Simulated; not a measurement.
Input and command of a plane-wave DFT calculation:

```yaml
crystal:
  lattice:
    - [1.604761016, 0.9265092046, 3.4939788749]
    - [-1.604761016, 0.9265092046, 3.4939788749]
    - [0.0, -1.8530184092, 3.4939788749]
  atoms:
    - { symbol: Mg, position: [0.0, 0.0, 0.0] }
    - { symbol: O, position: [0.4192457782, 0.4192457782, 0.4192457782] }
    - { symbol: O, position: [0.571214, 0.571214, 0.571214] }
basis:
  ecutwfc: 420
kpoints:
  mp_grid: { grid: [12, 12, 12] }
hamiltonian:
  xc: pbesol
scf:
  occupations: { method: gaussian, width: 0.05 }
output:
  forces: true
  stress: true
  eigenvalues: true
```

```bash
dft run input.yaml --threads 1 --pin off --max-ram 2560MiB --backend cpu --events-out ev --progress --plain --runs-dir out
```

Processor: Intel(R) Xeon(R) Platinum 8259CL CPU @ 2.50GHz (Skylake/Cascade Lake), 1 thread, on a host shared with other jobs.

Estimate time, memory and problem size.

About 9.8 s on 1 thread of Intel(R) Xeon(R) Platinum 8259CL CPU @ 2.50GHz (Skylake/Cascade Lake) (shared host), peak memory 0.44 GiB. It solves 15 bands at 189 k points (the mesh reduced by symmetry) with about 617 plane waves, in 7 SCF iterations.
